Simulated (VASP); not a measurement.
Set up this calculation in VASP 6.6.1, as the native input.

```
Task                   : single point
Functional             : RPBE
Potentials or basis    : VASP PAW PBE potentials, release 64 (Lu_3, C), 4f in core
Cutoff                 : 600 eV
k mesh                 : 9 × 9 × 9
Occupations            : gaussian, width 0.05 eV
Spin                   : no spin polarisation
Further INCAR settings : ALGO = Normal; EDIFF = 1e-07
```

The structure of LuC2 lies in POSCAR:

```
LuC2
1.0
   -1.7780461642      2.3367538595      2.4315060000
    1.7780461642     -2.3367538595      2.4315060000
    1.7780461642      2.3367538595     -2.4315060000
Lu C
1 2
Direct
    0.0000000000      0.0000000000      0.0000000000
    0.3597850000      0.5000000000      0.8597850000
    0.6402150000      0.5000000000      0.1402150000
```

The cell comes from a database or a generator and needn't be the stable form of this composition.

These files were run (other wordings do the same):

INCAR

```
SYSTEM = LuC2
PREC = Accurate
ENCUT = 600
EDIFF = 1E-7
ISMEAR = 0
SIGMA = 0.05
LREAL = .False.
LASPH = .True.
NELM = 60
ALGO = Normal
ISIF = 2
LWAVE = .False.
LCHARG = .True.
GGA = RP
LELF = .True.
LVHAR = .True.
```

KPOINTS

```
Automatic mesh
0
Gamma
  9 9 9
  0 0 0
```

Potentials or basis: VASP PAW PBE potentials, release 64 (Lu_3, C), 4f in core.

Command:

```bash
$ cat potpaw_PBE.64/Lu_3/POTCAR potpaw_PBE.64/C/POTCAR > POTCAR
$ mpirun -np 1 vasp_std > vasp.out
```

Results of the run:

| Property | Result |
| --- | --- |
| Pressure | 2.9 GPa |
| Largest force | 0.041 eV/Å |
| Band gap on the k mesh | none (metal or under the smearing width) |

Caveat: the PAW data sets were made with another functional, which shifts forces and pressure a little.

Run time: 50 s on 1 thread of Intel(R) Xeon(R) Platinum 8488C (Sapphire Rapids), on a shared host, peak memory 0.23 GiB.
